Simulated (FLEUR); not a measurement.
# MgTe (F-43m) in FLEUR: further runs

One crystal, MgTe, is run at these levels: PBE; tasks: equation of state.

Everything below comes from runs of FLEUR MaX-R8.1 (later development tree). Logs are shortened: lines on timing, memory, paths and dates and some standing lists are left out, and cuts for length are marked.

## Step 1: The crystal as given

The structure is cubic, space group F-43m (No. 216). The conventional cell has a = 6.464 Å, b = 6.464 Å, c = 6.464 Å, α = 90.00°, β = 90.00°, γ = 90.00°. Te (site symmetry -43m) is surrounded by 4 Mg at 2.80 Å. Mg (site symmetry -43m) is surrounded by 4 Te at 2.80 Å.

The cell comes from a database or a generator and needn't be the stable form of this composition.

## Step 2: Equation of state, PBE, 31.74 Å³/atom (volume scaled by 0.94)

inp.xml

```xml
<?xml version="1.0" encoding="UTF-8" standalone="no"?>
<fleurInput fleurInputVersion="0.39">
   <comment>
      MgTe                                                                                                
   </comment>
   <calculationSetup>
      <cutoffs Kmax="3.84" Gmax="11.9" GmaxXC="11.9" numbands="0"/>
      <scfLoop itmax="60" minDistance="0.00001" maxIterBroyd="15" imix="Anderson" alpha="0.05" precondParam="0.0" spinf="2.0" sdNocoIR="T"/>
      <coreElectrons ctail="T" frcor="F" kcrel="0" coretail_lmax="0"/>
      <xcFunctional name="pbe" relativisticCorrections="F"/>
      <magnetism jspins="1"/>
      <soc l_soc="F" theta="0.0" phi="0.0" spav="F"/>
      <expertModes spex="0" secvar="F"/>
      <geometryOptimization l_f="F" forcealpha="1.0" forcemix="BFGS" epsdisp="0.0005" epsforce="0.0002"/>
      <ldaU l_linMix="F" mixParam="0.05" spinf="1.0"/>
   </calculationSetup>
   <cell>
      <bzIntegration valenceElectrons="32.0" mode="hist" fermiSmearingEnergy="0.00183747">
         <kPointListSelection listName="default-1"/>
         <!-- k-points included here -->
         <xi:include xmlns:xi="http://www.w3.org/2001/XInclude" href="kpts.xml"> </xi:include>
      </bzIntegration>
      <!-- symmetry operations included here -->
      <xi:include xmlns:xi="http://www.w3.org/2001/XInclude" href="sym.xml"> </xi:include>
      <bulkLattice scale="0.9795861087">
         <bravaisMatrix>
            <row-1>    0.0000000000000000     6.1075926122003050     6.1075926122003050</row-1>
            <row-2>    6.1075926122003050     0.0000000000000000     6.1075926122003050</row-2>
            <row-3>    6.1075926122003050     6.1075926122003050     0.0000000000000000</row-3>
         </bravaisMatrix>
      </bulkLattice>
   </cell>
   <atomSpecies>
      <species name="Tellurium (Te)" element="Te" atomicNumber="52">
         <mtSphere radius="2.59" gridPoints="879" logIncrement="0.015"/>
         <atomicCutoffs lmax="11" lnonsphr="8"/>
         <electronConfig flipSpins="F">
            <coreConfig>(1s1/2) (2s1/2) (2p1/2) (2p3/2) (3s1/2) (3p1/2) (3p3/2) (4s1/2) (3d3/2) (3d5/2)</coreConfig>
            <valenceConfig>(4p1/2) (4p3/2) (5s1/2) (4d3/2) (4d5/2) (5p1/2) (5p3/2)</valenceConfig>
            <stateOccupation state="(5p1/2)" spinUp="0.666667" spinDown="0.666667"/>
            <stateOccupation state="(5p3/2)" spinUp="1.333333" spinDown="1.333333"/>
         </electronConfig>
         <energyParameters s="5" p="5" d="5" f="4"/>
         <lo type="SCLO" l="1" n="4" eDeriv="0"/>
         <lo type="SCLO" l="1" n="4" eDeriv="1"/>
         <lo type="SCLO" l="2" n="4" eDeriv="0"/>
         <lo type="SCLO" l="2" n="4" eDeriv="1"/>
         <lo type="SCLO" l="0" n="5" eDeriv="2"/>
         <lo type="SCLO" l="3" n="4" eDeriv="2"/>
      </species>
      <species name="Magnesium (Mg)" element="Mg" atomicNumber="12">
         <mtSphere radius="2.16" gridPoints="737" logIncrement="0.015"/>
         <atomicCutoffs lmax="9" lnonsphr="7"/>
         <electronConfig flipSpins="F">
            <coreConfig>(1s1/2)</coreConfig>
            <valenceConfig>(2s1/2) (2p1/2) (2p3/2) (3s1/2)</valenceConfig>
         </electronConfig>
         <energyParameters s="3" p="2" d="3" f="4"/>
         <lo type="SCLO" l="0" n="2" eDeriv="0"/>
         <lo type="HELO" l="1" n="3" eDeriv="0"/>
         <lo type="HELO" l="1" n="3" eDeriv="1"/>
         <lo type="SCLO" l="2" n="3" eDeriv="2"/>
         <lo type="SCLO" l="3" n="4" eDeriv="2"/>
      </species>
   </atomSpecies>
   <atomGroups>
      <atomGroup species="Tellurium (Te)">
         <relPos label="                   1">1.000/4.000 1.000/4.000 1.000/4.000</relPos>
         <force calculate="T" relaxXYZ="TTT"/>
      </atomGroup>
      <atomGroup species="Magnesium (Mg)">
         <relPos label="                   2">.0000000000 .0000000000 .0000000000</relPos>
         <force calculate="T" relaxXYZ="TTT"/>
      </atomGroup>
   </atomGroups>
   <output dos="F" band="F" slice="F">
      <checks vchk="F" cdinf="F"/>
      <bandDOS minEnergy="-.5*Htr" maxEnergy="0.5*Htr" sigma="0.015" storeEVData="T"/>
      <vacuumDOS vacdos="F" integ="F" star="F" nstars="0" locx1="0.0" locy1="0.0" locx2="0.0" locy2="0.0" nstm="0" tworkf="0.0"/>
      <unfoldingBand unfoldBand="F" supercellX="1" supercellY="1" supercellZ="1"/>
      <plotting iplot="0" polar="F">
         <plot TwoD="T" vec1="  1.0  0.0  0.0" vec2="  0.0  1.0  0.0" vec3="  0.0  0.0  1.0" zero="  0.0  0.0  0.0" file="plot"/>
      </plotting>
      <chargeDensitySlicing numkpt="0" minEigenval="0.0" maxEigenval="0.0" nnne="0" pallst="F"/>
      <specialOutput eonly="F"/>
      <moessbauerParams electricFieldGradient="T" isomerShift="T" coreHyperfine="T" valenceHyperfine="T"/>
      <magneticCircularDichroism mcd="F" energyLo="-10.0" energyUp="0.0"/>
   </output>
  <!-- We include the file relax.xml here to enable relaxations (see documentation) -->
  <xi:include xmlns:xi="http://www.w3.org/2001/XInclude" href="relax.xml"> <xi:fallback/> </xi:include>
</fleurInput>
```

Potentials or basis: all-electron, FLAPW.

Run with:

```bash
> inpgen -f crystal.txt -profile fastHighL
> # inp.xml edited to the form shown
> fleur_MPI
```

The program printed:

```text
Welcome to FLEUR        (www.flapw.de)
      MaX-Release 8.1          (www.max-centre.eu)

 ========== k-point set info ==========
 Selected k-point list: default-1
 k-point list type: mesh
 7 x 7 x 7
 Number of k points: 20

 ------------Calculation Setup---------------------------
 Number of MPI-tasks      :            1
 Number of PE/node        :            1
 Number of OMP-threads    :            1
 Most efficient MPI parallelization for:
           1           2           4           5          10          20
 Additional eigenvalue parallelization possible
 Number of basis functions:          508
 Approximate size of matrices (H+S) per k-point:         0.008 GB
 --------------------------------------------------------
 Iteration:     1   Distance:       4.91515760 me/bohr^3
 Iteration:     2   Distance:       4.62399613 me/bohr^3
 Iteration:     3   Distance:       1.79887104 me/bohr^3
 Iteration:     4   Distance:       0.70571359 me/bohr^3
 Iteration:     5   Distance:       0.64118789 me/bohr^3
 Iteration:     6   Distance:       0.08045323 me/bohr^3
 Iteration:     7   Distance:       0.04309610 me/bohr^3
 Iteration:     8   Distance:       0.01356619 me/bohr^3
 Iteration:     9   Distance:       0.00369279 me/bohr^3
 Iteration:    10   Distance:       0.00375694 me/bohr^3
 Iteration:    11   Distance:       0.00043619 me/bohr^3
 Iteration:    12   Distance:       0.00037365 me/bohr^3
 Iteration:    13   Distance:       0.00002701 me/bohr^3
 Iteration:    14   Distance:       0.00000315 me/bohr^3

 ********************************************************************
 Run finished successfully
 Stop message:
   all done
 ********************************************************************
```

out.xml (last iteration):

```text
<iteration numberForCurrentRun="   14" overallNumber="   14">
         <energyParameters units="Htr">
            <atomicEP atomType="1" spin="1" branch="5s" branchLowest="-5.69" branchHighest="0.29" value="-0.2708886594"/>
            <atomicEP atomType="1" spin="1" branch="5p" branchLowest="-3.86" branchHighest="0.94" value="0.0131684309"/>
            <atomicEP atomType="1" spin="1" branch="5d" branchLowest="-1.17" branchHighest="2.07" value="0.2481091432"/>
            <atomicEP atomType="1" spin="1" branch="4f" branchLowest="-9.99" branchHighest="1.48" value="0.4047401247"/>
            <loAtomicEP atomType="1" spin="1" branch="4p" branchLowest="-29.17" branchHighest="-3.86" value="-3.8683132247"/>
            <loAtomicEP atomType="1" spin="1" branch="4p" branchLowest="-29.17" branchHighest="-3.86" value="-3.8683132247"/>
            <loAtomicEP atomType="1" spin="1" branch="4d" branchLowest="-20.22" branchHighest="-1.17" value="-1.1840010042"/>
            <loAtomicEP atomType="1" spin="1" branch="4d" branchLowest="-20.22" branchHighest="-1.17" value="-1.1840010042"/>
            <loAtomicEP atomType="1" spin="1" branch="5s" branchLowest="-5.69" branchHighest="0.29" value="-0.2708886594"/>
            <loAtomicEP atomType="1" spin="1" branch="4f" branchLowest="-9.99" branchHighest="1.48" value="0.4047410999"/>
            <atomicEP atomType="2" spin="1" branch="3s" branchLowest="-2.64" branchHighest="1.83" value="0.0304121789"/>
            <atomicEP atomType="2" spin="1" branch="2p" branchLowest="-9.99" branchHighest="-1.41" value="-1.4268761624"/>
            <atomicEP atomType="2" spin="1" branch="3d" branchLowest="-9.99" branchHighest="2.26" value="0.3161860987"/>
            <atomicEP atomType="2" spin="1" branch="4f" branchLowest="-9.99" branchHighest="4.29" value="0.4805561276"/>
            <loAtomicEP atomType="2" spin="1" branch="2s" branchLowest="-46.00" branchHighest="-2.64" value="-2.6519378471"/>
            <heloAtomicEP atomType="2" spin="1" branch="3p" branchLowest="1.30" branchHighest="1.30" value="1.2965291539"/>
            <heloAtomicEP atomType="2" spin="1" branch="3p" branchLowest="1.30" branchHighest="1.30" value="1.2965291539"/>
            <loAtomicEP atomType="2" spin="1" branch="3d" branchLowest="-9.99" branchHighest="2.26" value="0.3161866183"/>
            <loAtomicEP atomType="2" spin="1" branch="4f" branchLowest="-9.99" branchHighest="4.29" value="0.4805598167"/>
         </energyParameters>
         <eigenvalues>
            <eigenvaluesAt spin="1" ikpt="1" k_x="0.00000000" k_y="0.00000000" k_z="0.00000000">
                      -3.8567575174       -3.8567575174       -3.8567575174       -2.6519158769       -1.4303006644
                      -1.4303006644       -1.4303006644       -1.1871951302       -1.1871951302       -1.1871951302
                      -1.1868392364       -1.1868392364       -0.2791550459        0.1032551377        0.1032551377
                       0.1032551377        0.2023486021        0.3074737559        0.3074737559        0.3074737559
                       0.4248074384        0.4248074384        0.4321430269        0.4887347413        0.4887347413
            </eigenvaluesAt>
            <eigenvaluesAt spin="1" ikpt="2" k_x="0.00000000" k_y="0.00000000" k_z="0.14285714">
                      -3.8567573681       -3.8567573681       -3.8567572022       -2.6519151280       -1.4302975343
                      -1.4302975343       -1.4302948182       -1.1871954490       -1.1871895557       -1.1871895557
                      -1.1868343172       -1.1868343172       -0.2751377632        0.0665941316        0.0996761993
                       0.0996761993        0.2301558161        0.3077795899        0.3155780753        0.3155780753
                       0.4026914141        0.4026914141        0.4503196573        0.4818000776        0.5365986735
            </eigenvaluesAt>
            <eigenvaluesAt spin="1" ikpt="3" k_x="0.00000000" k_y="0.00000000" k_z="0.28571429">
                      -3.8567573099       -3.8567573064       -3.8567573064       -2.6519150779       -1.4303026878
                      -1.4302961878       -1.4302961878       -1.1872033003       -1.1871838736       -1.1871838736
[... 21 lines left out ...]
            <totalCharge value="32.0000000000"/>
         </valenceDensity>
         <coreStates atomType="     1" atomicNumber=" 52" spin="1" kinEnergy="   6890.6586114364" eigValSum="  -4095.6285761735" lostElectrons=" 0.000018">
            <state n="1" l="0" j="0.5" energy="-1161.2133933540" weight="1.0000000000"/>
            <state n="2" l="0" j="0.5" energy="-177.7305925597" weight="1.0000000000"/>
            <state n="2" l="1" j="0.5" energy="-166.4941889564" weight="1.0000000000"/>
            <state n="2" l="1" j="1.5" energy="-156.4062977289" weight="2.0000000000"/>
            <state n="3" l="0" j="0.5" energy="-35.0979959774" weight="1.0000000000"/>
            <state n="3" l="1" j="0.5" energy="-30.4792190717" weight="1.0000000000"/>
            <state n="3" l="1" j="1.5" energy="-28.5989019196" weight="2.0000000000"/>
            <state n="4" l="0" j="0.5" energy="-5.6933539687" weight="1.0000000000"/>
            <state n="3" l="2" j="1.5" energy="-20.4549458789" weight="2.0000000000"/>
            <state n="3" l="2" j="2.5" energy="-20.0617510481" weight="3.0000000000"/>
         </coreStates>
         <coreStates atomType="     2" atomicNumber=" 12" spin="1" kinEnergy="    135.0393306157" eigValSum="    -92.0077779734" lostElectrons=" 0.000000">
            <state n="1" l="0" j="0.5" energy="-46.0038889867" weight="1.0000000000"/>
         </coreStates>
         <allElectronCharges>
            <spinDependentCharge spin="1" total="64.0000000" interstitial="3.4380969" mtSpheres="60.5619031"/>
            <totalCharge value="63.9999999973"/>
         </allElectronCharges>
         <moessbauerParams unitsHFF="kG" unitsIS="e/bohr^3" unitsEFG="Htr/bohr^2">
            <coreIsomerShift atomType="1" isTotal="232177.65089">
               <shell n="1" l="0" isomerShift="201659.74140"/>
               <shell n="2" l="0" isomerShift="24008.69804"/>
               <shell n="2" l="1" isomerShift="632.50740"/>
               <shell n="3" l="0" isomerShift="4745.10571"/>
               <shell n="3" l="1" isomerShift="135.56013"/>
               <shell n="4" l="0" isomerShift="996.03819"/>
               <shell n="3" l="2" isomerShift="0.00003"/>
            </coreIsomerShift>
            <coreIsomerShift atomType="2" isTotal="1089.20877">
               <shell n="1" l="0" isomerShift="1089.20877"/>
            </coreIsomerShift>
            <isomerShift atomType="1" nucleusRadius="0.0001189" averageDensity="232289.61788"/>
            <isomerShift atomType="2" nucleusRadius="0.0000684" averageDensity="1160.75738"/>
            <electricFieldGradient atomType="1" VXX="0.00000" VYY="0.00000" VZZ="0.00000" asymParam="0.00000">
            </electricFieldGradient>
            <electricFieldGradient atomType="2" VXX="0.00000" VYY="0.00000" VZZ="0.00000" asymParam="0.00000">
            </electricFieldGradient>
         </moessbauerParams>
         <totalEnergy                                    value="    -6997.2379654023" units="Htr">
            <sumOfEigenvalues                            value="    -4236.7756505920">
               <coreElectrons value="-4187.6363541470"/>
               <valenceElectrons value="-49.1392964450"/>
            </sumOfEigenvalues>
            <densityCoulombPotentialIntegral value="-11372.9779958130"/>
            <densityEffectivePotentialIntegral value="-11624.2154554677"/>
            <chargeDenXCDenIntegral value="-192.6660016371"/>
            <FockExchangeEnergyValence value="0.0000000000"/>
            <FockExchangeEnergyCore value="0.0000000000"/>
            <atomTypeDependentContributions atomType="1">
               <electronNucleiInteractionDifferentMTs value="8241.7814797697"/>
               <MadelungTerm value="-21.8745609762"/>
            </atomTypeDependentContributions>
            <atomTypeDependentContributions atomType="2">
               <electronNucleiInteractionDifferentMTs value="237.3773707753"/>
               <MadelungTerm value="-4.4893592131"/>
            </atomTypeDependentContributions>
            <tkbTimesEntropy value="0.0000000000"/>
            <freeEnergy value="-6997.2379654023"/>
            <extrapolationTo0K value="-6997.2379654023"/>
         </totalEnergy>
         <densityConvergence units="me/bohr^3">
            <chargeDensity spin="1" distance="0.0000031463"/>
         </densityConvergence>
      </iteration>
```

Wall time 42 s (1 thread of Arm Neoverse V2, shared host); peak memory 0.08 GiB.

Results:

```
Free energy                                           : -190404.5449 eV
Band gap on the k mesh                                : 2.70 eV, direct
Valence electrons inside the program's atomic spheres : Te 20.11; Mg 8.45 (radii Te 2.59, Mg 2.16 bohr)
```

Caveat: spin-orbit coupling is left out, which moves the levels of the heavy elements; an odd mesh through Γ misses points on the zone boundary, where band edges often lie.

## Step 3: Equation of state, PBE, 32.41 Å³/atom (volume scaled by 0.96)

inp.xml: that of step 2 with these lines changed.

```diff
@@ -24,3 +24,3 @@
       <xi:include xmlns:xi="http://www.w3.org/2001/XInclude" href="sym.xml"> </xi:include>
-      <bulkLattice scale="0.9795861087">
+      <bulkLattice scale="0.9864848297">
          <bravaisMatrix>
```

Potentials or basis: all-electron, FLAPW.

Run with:

```bash
> inpgen -f crystal.txt -profile fastHighL
> # inp.xml edited to the form shown
> fleur_MPI
```

It took 43 s on 1 thread of Arm Neoverse V2, shared host; peak memory 0.08 GiB.

The run converged. Its results:

```
Free energy                                           : -190404.5689 eV
Band gap on the k mesh                                : 2.60 eV, direct
Valence electrons inside the program's atomic spheres : Te 20.10; Mg 8.44 (radii Te 2.59, Mg 2.16 bohr)
```

Caveat: spin-orbit coupling is left out, which moves the levels of the heavy elements; an odd mesh through Γ misses points on the zone boundary, where band edges often lie.

[end of part 1 of 2]
